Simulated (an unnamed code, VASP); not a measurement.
**Two plane-wave programs on SiRu**

```
CELL_PARAMETERS angstrom
2.91612 0.00000 0.00000
0.00000 2.91612 0.00000
0.00000 0.00000 3.06193
ATOMIC_POSITIONS crystal
Si 0.50000 0.50000 0.50000
Ru 0.00000 0.00000 0.00000
```

Change from the starting cell: strain +0.000 along x and y, +0.050 along z, atoms carried along.

Alike in both runs: task single point; functional LDA; k mesh 16 × 16 × 16; occupations gaussian, width 0.15 eV; no spin polarisation.

```csv
,VASP,unnamed code
version,VASP 6.6.1,unnamed code
potentials or method,"VASP PAW LDA potentials, release 64 (Si, Ru_pv)","scalar-relativistic, plane waves, PAW"
plane-wave cutoff (eV),520,420
valence electrons in the cell,18,20
```

```csv
,VASP,unnamed code,unnamed code less VASP
gap on the k mesh at the Fermi level (eV),none,none,-
pressure (GPa),-16.6,-17.1,-0.53
largest component of the traceless stress (GPa),10.27,10.23,-0.033
```

A gap of «none» marks a metal or a gap that the smearing closes. The two sets of potentials don't hold the same shells in valence.

Caveats: so large a pressure means that the cell lies far from this level's equilibrium, or that cutoff or potentials fall short (VASP).
